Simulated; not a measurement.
# Compressing SnSb: a fit and a missing row

SnSb, R-3m, a = 4.371 Å, c = 10.739 Å. The structure is a COD entry; whether it is the stable form wasn't checked. The program: PBE, PAW, 420 eV, Γ-centred 12×12×12 mesh on 2 atoms, Gaussian smearing 0.10 eV; no spin polarisation. Shape and atoms are relaxed at each volume; pressure is positive in compression.

| V (Å³/atom) | P (GPa) |
| --- | --- |
| 26.067 | ? |
| 26.956 | 6.09 |
| 27.844 | 3.69 |
| 28.733 | 1.68 |
| 29.622 | 0.01 |
| 30.510 | -1.40 |
| 31.399 | -2.56 |
| 32.584 | -3.82 |

Q: Take V0 = 29.622 Å³/atom, count pressures from its P0 = 0.01 GPa, fit the third-order Birch–Murnaghan form to the other rows, and predict the missing pressure.

A: With the Eulerian strain f = ½[(V0/V)^(2/3) − 1] and y = (P − P0)/[3f(1 + 2f)^(5/2)], the form is the line y = B0 + 1.5 B0 (B0′ − 4) f. Rows (f, y): 0.03245, 53.4; 0.02106, 52.5; 0.01026, 51.6; -0.00975, 50.6; -0.01905, 49.6; -0.03078, 48.6. Means f = 0.0006983, y = 51.050; Σ(Δf)² = 0.003004, ΣΔfΔy = 0.2199; the slope is their ratio. y = 51.00 + 73.18 f GPa, so B0 = 51.0 GPa and B0′ = 4 + 2 × (73.18)/(3 × 51.00) = 4.96. At V = 26.067, f = 0.04448, y = 54.26 and P = 8.97 GPa. The run gave 8.95 GPa, so the fit is 0.02 GPa too high, a small miss on the scale of the series.

Wall-clock times with 2 atoms in the input, where recorded: PBE fixed-volume relaxation (7 runs), 21 to 31 s each; PBE cell relaxation, 55 s. They ran on one thread of Arm Neoverse V1. This isn't a like-for-like benchmark. The hosts were shared, so the times are rough. The program was a development build.
